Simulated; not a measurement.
## Bi2PdO4, relaxation

input.yaml:

```yaml
crystal:
  lattice:
    - [0.0, 0.0, 5.897761]
    - [4.303299, -4.303299, 2.94888]
    - [4.303299, 4.303299, -2.94888]
  atoms:
    - { symbol: Bi, position: [0.3222, 0.8556, 0.5] }
    - { symbol: Bi, position: [0.1778, 0.5, 0.8556] }
    - { symbol: Bi, position: [0.6778, 0.1444, 0.5] }
    - { symbol: Bi, position: [0.8222, 0.5, 0.1444] }
    - { symbol: Pd, position: [0.1699, 0.0, 0.0] }
    - { symbol: Pd, position: [0.6699, 0.0, 0.0] }
    - { symbol: O, position: [0.248, 0.112, 0.308] }
    - { symbol: O, position: [0.36, 0.692, 0.112] }
    - { symbol: O, position: [0.052, 0.888, 0.692] }
    - { symbol: O, position: [0.94, 0.308, 0.888] }
    - { symbol: O, position: [0.748, 0.692, 0.888] }
    - { symbol: O, position: [0.86, 0.888, 0.308] }
    - { symbol: O, position: [0.552, 0.308, 0.112] }
    - { symbol: O, position: [0.44, 0.112, 0.692] }
  symmetry: { tolerance: 0.0003 }
kpoints:
  mp_grid: { grid: [5, 5, 5], shift: [0, 0, 0] }
magnetization:
  spin_polarized: false
scf:
  occupations: { method: fermi_dirac }
  lower_state_search: "off"
hamiltonian:
  pseudopotentials: { kind: paw }
  xc: pbe
basis:
  ecutwfc: 420
  fft_grid_basis: typed
relax:
  max_steps: 60
  cell: { p_target: 0.0 }
output:
  forces: true
  stress: true
  eigenvalues: true
  bader: true
  populations: true
  elf: true
  write_potential: true
  volumetric_format: npy
  dos:
    e_range: [-12, 8]
    de: 0.05
    projected: { site_lists: { Bi: [Bi], O: [O], Pd: [Pd] } }
  write_density: true
checkpoint:
  read: saved_state
```

Launch command:

```bash
dft run input.yaml --threads 2 --pin off --max-ram 3584MiB --backend cpu --events-out ev --progress --plain --runs-dir out
```

Origin of the cell: a database entry, scaled a little.

The smearing width isn't typed, so it takes its default of 0.1 eV.

The saved state is a converged single point of the same cell.

Steps («new basis» is an SCF on plane waves selected anew at the same cell):

```tsv
step	ΔF (meV/atom)	max force component (eV/Å)	P (GPa)	volume (Å³)	SCF iterations	step was
1	0.0	1.002	9.49	218.43	6	accepted
2	-72.0	0.673	-2.09	237.67	7	accepted
3	-83.7	0.580	-0.82	234.23	6	accepted
4	-96.8	0.199	1.70	228.55	7	accepted
5	-96.5	0.259	1.06	238.40	6	accepted
6	-99.7	0.047	-0.12	236.72	6	accepted
7	-99.7	0.021	0.02	236.50	5	accepted
8	-99.7	0.002	0.00	236.50	5	accepted
9	-108.2	0.006	0.69	236.50	8	new basis
10	-108.2	0.014	0.07	239.39	5	accepted
11	-108.1	0.004	0.04	240.03	6	accepted
12	-108.0	0.003	-0.02	240.24	5	accepted
13	-108.9	0.003	-0.01	240.24	6	new basis
```

The starting structure.

Space group I4cm (No. 108); the run's cell has a = 5.898 Å, b = 6.763 Å, c = 6.763 Å, α = 100.96°, β = 115.85°, γ = 64.15°. Shortest distances: O–Pd 2.00 Å, Bi–O 2.14 Å, O–O 2.34 Å, Pd–Pd 2.95 Å, Bi–Pd 3.32 Å, Bi–Bi 3.43 Å.

The relaxed structure.

Space group I4cm (No. 108); the run's cell has a = 5.729 Å, b = 7.081 Å, c = 7.081 Å, α = 99.42°, β = 113.86°, γ = 66.14°. Shortest distances: O–Pd 2.03 Å, Bi–O 2.23 Å, O–O 2.54 Å, Pd–Pd 2.86 Å, Bi–Bi 3.48 Å, Bi–Pd 3.58 Å.

```xyz
14
Lattice="0.0000 0.0000 5.7291 4.5789 -4.5789 2.8645 4.5789 4.5789 -2.8645" Properties=species:S:1:pos:R:3 pbc="T T T"
Bi    6.1700   -1.5911    2.7031
Bi    6.1700    1.5911   -0.1614
Bi    2.9878    1.5911    2.7031
Bi    2.9878   -1.5911    5.5677
Pd    0.0000    0.0000    0.9998
Pd    0.0000    0.0000    3.8644
O     1.7474    1.0333    0.9334
O     3.5456   -2.8315    3.7980
O     7.4104   -1.0333    0.9334
O     5.6122    2.8315    3.7980
O     7.4104    1.0333    3.7980
O     5.6122   -2.8315    6.6625
O     1.7474   -1.0333    3.7980
O     3.5456    2.8315    0.9334
```

| Quantity | Value |
| --- | --- |
| Free energy lowered by | 108.9 meV/atom |
| Volume change | 9.98 % |
| Final pressure | -0.01 GPa |
| Relaxation steps listed | 13 |
| Formation energy (elements under the same functional, gases as molecules, uncorrected) | -0.910 eV/atom |
| Gap on the mesh | none (metal) |

Caveats: no spin, though holes on the anions or broken bonds may carry moments; no spin-orbit coupling, though heavy elements are present; the relaxation held the start's symmetry, so the end may be a saddle point.

Time: 5.4 min on 2 threads of Arm Neoverse V2, with other jobs on the host, peak memory 0.79 GiB, from a saved density.
